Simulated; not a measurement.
Runs of the program on BaF2 (Frankdicksonite). The structure is cubic, space group Fm-3m (No. 225). The conventional cell has a = 6.200 Å, b = 6.200 Å, c = 6.200 Å, α = 90.00°, β = 90.00°, γ = 90.00°. Ba (site symmetry m-3m) has 8 F at 2.68 Å as nearest neighbours. F (site symmetry -43m) has 4 Ba at 2.68 Å as nearest neighbours.

```tsv
task	level	spin	cell	points for each segment of the path	gap on the mesh (eV)	pressure (GPa)	relaxed volume (Å³/atom)
relaxation of cell and atoms	PBE+D4	off	relaxed	-	6.81	0.0	(b)
relaxation of cell and atoms	PBE+D3(BJ)	off	relaxed	-	6.82	0.0	19.92
band structure	PBE	SOC, no magnetisation	as given	14	6.82	1.3	-
band structure	PBE	off	as given	14	6.83	1.3	-
relaxation of cell and atoms	PBE+D3(BJ)-ATM	off	relaxed	-	6.81	0.0	19.95
relaxation of cell and atoms	PBE	off	relaxed	-	(a)	0.0	20.31
```

Alike in all rows: potentials or basis built-in PAW; k mesh 8 × 8 × 8; cutoff (eV) 420; smearing fermi-dirac 0.05 eV.

Problem. Estimate the missing entries.

Solution. (a) 6.73; (b) 19.96.

Caveats: spin-orbit coupling is left out, which moves the levels of the heavy elements (some runs); the plane-wave basis is chosen anew once the cell has moved, so the energies of steps on either side of that aren't comparable (some runs).

A k mesh can miss the band edges, and rows without SOC leave out spin-orbit coupling on Ba.

Time and hardware: 6 timed runs behind this (inputs of 3 atoms) took 3.6 to 24 s of wall time each (median 4.5 s), on 2 threads of Arm Neoverse V1. Of these: PBE band structure, 3.6 s; PBE+D3(BJ) cell relaxation, 4.1 s; PBE cell relaxation, 6.8 s; PBE band structure with spin-orbit coupling, 24 s. The times give a sense of scale, and aren't a controlled comparison. The hosts were shared, so the times are rough. The program was a development build.
